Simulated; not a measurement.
# Al2O3: moving O off its site

Al2O3, R-3, a = 4.771 Å, c = 13.293 Å. This isn't the usual stable structure of the compound. The program: LDA, PAW, 420 eV, Γ-centred 6×6×6 mesh on 10 atoms, Gaussian smearing 0.05 eV; no spin polarisation.

```yaml
crystal:
  lattice:
    - [2.38566, 1.37736, 4.43090]
    - [-2.38566, 1.37736, 4.43090]
    - [0.00000, -2.75473, 4.43090]
  atoms:
    - { symbol: Al, position: [0.00000, 0.00000, 0.00000] }
    - { symbol: Al, position: [0.50000, 0.50000, 0.50000] }
    - { symbol: Al, position: [0.69367, 0.69367, 0.69367] }
    - { symbol: Al, position: [0.30633, 0.30633, 0.30633] }
    - { symbol: O, position: [0.39552, 0.10868, 0.72085] }
    - { symbol: O, position: [0.89132, 0.27915, 0.60448] }
    - { symbol: O, position: [0.27915, 0.60448, 0.89132] }
    - { symbol: O, position: [0.72085, 0.39552, 0.10868] }
    - { symbol: O, position: [0.10868, 0.72085, 0.39552] }
    - { symbol: O, position: [0.60448, 0.89132, 0.27915] }
```

Atom 5 (O) moves by x along the unit vector (0.000, 0.000, 1.000), with its periodic images; all else is held. y is the free energy of the cell over the start, F the force along the path summed over the moved atoms.

| x (Å) | y (meV) | F (eV/Å) |
| --- | --- | --- |
| -0.2000 | 328.7 | 3.34 |
| -0.1333 | 144.6 | 2.19 |
| -0.0667 | 35.8 | 1.08 |
| 0.0000 | 0.0 | 0.00 |
| 0.0333 | 8.8 | -0.53 |
| 0.0667 | 35.1 | -1.05 |
| 0.1000 | 78.4 | -1.55 |
| 0.1333 | 138.5 | -2.05 |
| 0.1667 | 215.4 | -2.55 |
| 0.2000 | ? | ? |

Problem. Fit y = c2 x² + c3 x³ + c4 x⁴ to the energies of the other rows, give the force constant, and predict energy and force of the missing row.

Solution. Least squares on the rows shown. y = 7970.1 x² − 1279.5 x³ − 210.09 x⁴. The force constant is 2 c2 = 15.9 eV/Å² (for all images moving together, not for a lone atom). The force −dy/dx at the missing row is -3.03 eV/Å (computed -3.03). At x = 0.2000 the fit asked for gives 308.2 meV. The run gave 308.3 meV, so the fit is 0.1 meV too low, a small miss on the scale of the series.

Run times: 10 of the runs behind this (LDA single point; inputs of 10 atoms) took 2.8 to 13 s of wall time each (median 13 s), on 2 threads of AMD EPYC 7R43 (Zen 3) or virtual AMD Turin (Zen 5). Launch command: `dft run input.yaml --threads 2 --pin off --max-ram 5120MiB --backend cpu --events-out ev --progress --plain --runs-dir out`. The hosts were shared, and the program was a development build.
